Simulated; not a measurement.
Input and command of a calculation (plane waves; scalar-relativistic PAW potentials unless the input names others):

```yaml
crystal:
  lattice:
    - [0.0, 2.29296, 2.29296]
    - [2.29296, 0.0, 2.29296]
    - [2.29296, 2.29296, 0.0]
  atoms:
    - { symbol: Bx, position: [0.0, 0.0, 0.0] }
    - { symbol: As, position: [0.75, 0.75, 0.75] }
basis:
  ecutwfc: 420
kpoints:
  mp_grid: { grid: [10, 10, 10] }
hamiltonian:
  xc: lda
scf:
  occupations: { method: gaussian, width: 0.05 }
  max_iter: 50
output:
  forces: true
  eigenvalues: true
  stress: true
```

```bash
dft run input.yaml --threads 1 --pin off --max-ram 2560MiB --backend cpu --events-out ev --progress --plain --runs-dir out
```

Question: What is wrong with this input?

Answer: The program refuses it, because of an unknown element (crystal.atoms[0].symbol: "B" → "Bx"). With the sound run's settings it is accepted.

Abridged log:
```
Error: YAML parse error: error: line 7 column 17: `Bx` is not an element symbol (H … Og, case-exact)
 --> <input>:7:17
  |
5 |     - [2.29296, 2.29296, 0.0]
6 |   atoms:
7 |     - { symbol: Bx, position: [0.0, 0.0, 0.0] }
  |                 ^ `Bx` is not an element symbol (H … Og, case-exact)
8 |     - { symbol: As, position: [0.75, 0.75, 0.75] }
9 | basis:
  |
```